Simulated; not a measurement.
A plane-wave DFT run (scalar-relativistic PAW potentials unless the input names others): input and command.

```yaml
crystal:
  lattice:
    - [1.8855036179, -5.827092335, 0.0]
    - [1.8855036179, 5.827092335, 0.0]
    - [0.0, 0.0, 3.8349080838]
  atoms:
    - { symbol: Ti, position: [0.6569330354, 0.3430669646, 0.0] }
    - { symbol: Ti, position: [0.3430669646, 0.6569330354, 0.0] }
    - { symbol: Al, position: [0.0, 0.0, 0.0] }
    - { symbol: Al, position: [0.8284331901, 0.1715668099, 0.5] }
    - { symbol: Al, position: [0.1715668099, 0.8284331901, 0.5] }
    - { symbol: Al, position: [0.5, 0.5, 0.5] }
basis:
  ecutwfc: 420
kpoints:
  mp_grid: { grid: [10, 10, 10] }
hamiltonian:
  xc: pbe
scf:
  occupations: { method: gaussian, width: 0.1 }
  max_iter: 80
output:
  forces: true
  eigenvalues: true
  stress: true
total_charge: -6
```

```bash
dft run input.yaml --threads 1 --pin off --max-ram 2560MiB --backend cpu --events-out ev --progress --plain --runs-dir out
```

Abridged log:
```
Basis set: ecut = 420 eV, 1629 PW (Γ), exchange–correlation on 90×90×54 points (8 copies of the dense FFT grid, shifted against one another)
Bands: 27, of which v1, the nominal top of the filled ones, is band 21 counted from 1 (20 counted from 0)
Symmetry: 8 space group operations
k-points: 186 of 1000
SCF iter   1: F=—  HF=-7156.365047 eV  |F-HF|=—  |Δ(HF+E_count)|=         —  Δρ=4.17e-1  dr2=2.79e2  ethr=1.77e-3  ⟨swp⟩=9.0  Hψ=31446  notcnv=0
SCF iter   2: F=—  HF=-7083.333700 eV  |F-HF|=—  |Δ(HF+E_count)|=    7.30e1  Δρ=1.70e-1  dr2=6.13e1  ethr=1.77e-3  ⟨swp⟩=7.8  Hψ=23106  notcnv=0  defer=229
SCF iter   3: F=—  HF=-7079.590407 eV  |F-HF|=—  |Δ(HF+E_count)|=    3.74e0  Δρ=2.09e-1  dr2=5.28e1  ethr=1.77e-3  ⟨swp⟩=10.3  Hψ=30632  notcnv=0  defer=209
SCF iter   4: F=—  HF=-7074.415810 eV  |F-HF|=—  |Δ(HF+E_count)|=    5.17e0  Δρ=5.91e-2  dr2=4.98e0  ethr=1.77e-3  ⟨swp⟩=9.3  Hψ=22788  notcnv=0  defer=95
SCF iter   5: F=—  HF=-7074.267798 eV  |F-HF|=—  |Δ(HF+E_count)|=   1.48e-1  Δρ=5.52e-2  dr2=4.43e0  ethr=1.77e-3  ⟨swp⟩=1.9  Hψ=6973  notcnv=0  defer=92
SCF iter   6: F=—  HF=-7073.793189 eV  |F-HF|=—  |Δ(HF+E_count)|=   4.75e-1  Δρ=3.41e-2  dr2=1.62e0  ethr=1.77e-3  ⟨swp⟩=3.7  Hψ=8433  notcnv=0  defer=129
SCF iter   7: F=—  HF=-7073.541692 eV  |F-HF|=—  |Δ(HF+E_count)|=   2.51e-1  Δρ=5.80e-3  dr2=5.09e-2  ethr=1.77e-3  ⟨swp⟩=5.7  Hψ=13150  notcnv=0  defer=133
SCF iter   8: F=—  HF=-7073.536361 eV  |F-HF|=—  |Δ(HF+E_count)|=   5.33e-3  Δρ=3.36e-3  dr2=1.61e-2  ethr=1.21e-4  ⟨swp⟩=2.1  Hψ=6564  notcnv=0  defer=129
SCF iter   9: F=—  HF=-7073.534243 eV  |F-HF|=—  |Δ(HF+E_count)|=   2.12e-3  Δρ=3.39e-4  dr2=1.38e-4  ethr=3.84e-5  ⟨swp⟩=2.1  Hψ=6188  notcnv=0  defer=125
SCF iter  10: F=—  HF=-7073.534232 eV  |F-HF|=—  |Δ(HF+E_count)|=   1.07e-5  Δρ=6.18e-5  dr2=4.10e-6  ethr=3.29e-7  ⟨swp⟩=2.9  Hψ=7683  notcnv=0  defer=123
SCF iter  11: F=—  HF=-7073.534306 eV  |F-HF|=—  |Δ(HF+E_count)|=   7.41e-5  Δρ=8.92e-6  dr2=8.40e-8  ethr=2.38e-10  ⟨swp⟩=11.8  Hψ=38349  notcnv=0
SCF iter  12: F=-7073.534306 eV  HF=-7073.534306 eV  |F-HF|=4.08e-10  |Δ(HF+E_count)|=   1.32e-8  Δρ=1.11e-6  dr2=7.07e-10  ethr=2.00e-10  ⟨swp⟩=2.0  Hψ=16127  notcnv=0
SCF 1 converged in 12 iterations: F = -7073.534306 eV  dr2 = 7.07e-10
SCF converged after 12 iterations
Free energy (F): -7073.534306 eV
Harris-Foulkes:  -7073.534306 eV  (|F-HF|=4.08e-10)
Internal energy: -7073.509234 eV  (E = F + TS)
E sigma→0 (E₀):  -7073.521770 eV
Entropy (-TS):   -0.025073 eV (-4.179 meV/atom)
Fermi energy:    13.766326 eV
--- Forces (eV/Å), atoms counted from 1 ---
  atom   1  Ti     0.00000000     0.34479562     0.00000000
  atom   2  Ti     0.00000000    -0.34479562     0.00000000
  atom   3  Al     0.00000000     0.00000000     0.00000000
  atom   4  Al     0.00000000    -0.11918254     0.00000000
  atom   5  Al     0.00000000     0.11918254     0.00000000
  atom   6  Al     0.00000000     0.00000000     0.00000000
--- Stress (GPa, compression-positive) ---
      -59.439199       0.000000       0.000000
        0.000000     -59.161396       0.000000
        0.000000       0.000000     -61.703927
  P = ⅓ Tr σ = -60.1015 GPa (-601.015 kbar)
```

Problem. Find the fault.

Solution. The fault is a net charge on a solid that should be neutral, 6 electrons a cell too many, offset by a uniform background, so that energy and pressure hang on that convention (total_charge: not typed → -6, the first being the value of the sound run). Setting it back cures it. The run converged all the same, with a total energy on another zero, pressure -60.10 GPa (with the neutralising background of the charged cell), largest force 0.345 eV/Å, no gap on the mesh, so convergence alone doesn't show that an input is right. A reference run on usual settings, whose relaxation ended at this geometry, converged, and the end of its own relaxation has pressure 17.93 GPa, largest force 0.010 eV/Å, no gap on the mesh (its cell was held, or driven to that pressure on purpose).

The run took 59 s on 1 thread of Intel(R) Xeon(R) Platinum 8259CL CPU @ 2.50GHz (Skylake/Cascade Lake), with other jobs on the host, peak memory 0.64 GiB.